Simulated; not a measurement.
# Calculated electric field gradients for Tl2O3

The cell is a Materials Project structure (computed, not necessarily an observed phase), taken as it stands.

```xyz
40
Lattice="-5.3086 5.3086 5.3086 5.3086 -5.3086 5.3086 5.3086 5.3086 -5.3086" Properties=species:S:1:pos:R:3 pbc="T T T"
Tl    0.0000    5.3086    0.0000
Tl    5.3086    0.0000    0.0000
Tl    0.0000    0.0000    0.0000
Tl    0.0000    0.0000    5.3086
Tl    7.9630    2.3035    0.0000
Tl    0.0000    7.9630    2.3035
Tl    3.0051    0.0000    2.6543
Tl    0.0000    2.6543    3.0051
Tl    2.3035    0.0000    7.9630
Tl    2.6543    3.0051    0.0000
Tl   -2.6543    3.0051    5.3086
Tl    5.3086   -2.6543    3.0051
Tl    2.3035    5.3086    2.6543
Tl    5.3086    2.6543    2.3035
Tl    3.0051    5.3086   -2.6543
Tl    2.6543    2.3035    5.3086
O     4.2927    1.4691    3.8944
O     6.7229    1.0159    1.4691
O     3.8396    3.8944    6.3245
O     3.8944    6.3245    3.8396
O     3.8396    6.7229   -1.0159
O     3.8944    4.2927    1.4691
O     1.4691    3.8944    4.2927
O     1.4691    6.7229    1.0159
O     6.7229   -1.0159    3.8396
O     6.3245    3.8396    3.8944
O    -1.0159    3.8396    6.7229
O     1.0159    1.4691    6.7229
O     1.0159    3.8396    1.4143
O    -1.4143    4.2927    3.8396
O     1.4691    1.4143   -1.0159
O     1.4143   -1.0159    1.4691
O     1.4691   -1.4143    6.3245
O     1.4143    1.0159    3.8396
O     3.8396    1.4143    1.0159
O     3.8396   -1.4143    4.2927
O    -1.4143    6.3245    1.4691
O    -1.0159    1.4691    1.4143
O     6.3245    1.4691   -1.4143
O     4.2927    3.8396   -1.4143
```

Sites (sets of like atoms) are named by element and the number of their first atom in this list.

All values are calculated (DFT, PBE, plane waves and PAW, scalar-relativistic, 420 eV cutoff, Γ-centred 4×4×4 k-points, Fermi–Dirac smearing 0.05 eV), not measured.

V_zz is the principal component of the electric field gradient with the largest magnitude, η = (V_xx − V_yy)/V_zz and C_Q = eQV_zz/h. Directions are in the Cartesian axes of the cell vectors above, for the atom listed; none is given where the gradient is under 0.02 or η is above 0.95.

```json
{"site": "Tl1", "first atom": "1", "first shell": "6 O at 2.28 Å", "V_zz (10²¹ V/m²)": "16.24", "η": "0.00", "direction of V_zz (x, y, z)": "0.58 0.58 -0.58"}
{"site": "Tl5", "first atom": "5", "first shell": "6 O at 2.23–2.32 Å", "V_zz (10²¹ V/m²)": "13.00", "η": "0.80", "direction of V_zz (x, y, z)": "0.62 0.00 0.78"}
{"site": "O", "first atom": "17", "first shell": "4 Tl at 2.23–2.32 Å", "V_zz (10²¹ V/m²)": "3.04", "η": "0.54", "direction of V_zz (x, y, z)": "-0.29 -0.55 0.78"}
```

An axis of threefold or higher order runs through Tl1, so V_zz lies along it and η is zero.

With no gap above 0.1 eV, as in a metal, the gradients can converge slowly in k. Spin–orbit coupling is left out, which by the program's warning shifts gradients at and beside heavy atoms such as Tl by some per cent, and by up to a factor of two. Semilocal functionals make gaps too small and can close them, so the real compound need not be a metal.

Run time: the run behind this (40 atoms in its input) needed 23 min of wall time on 4 threads of Arm Neoverse V1. The command was `dft run input.yaml --threads 4 --pin off --max-ram 8192MiB --backend cpu --events-out ev --progress --plain --runs-dir out`. The host was shared with other jobs. The program was a development build.
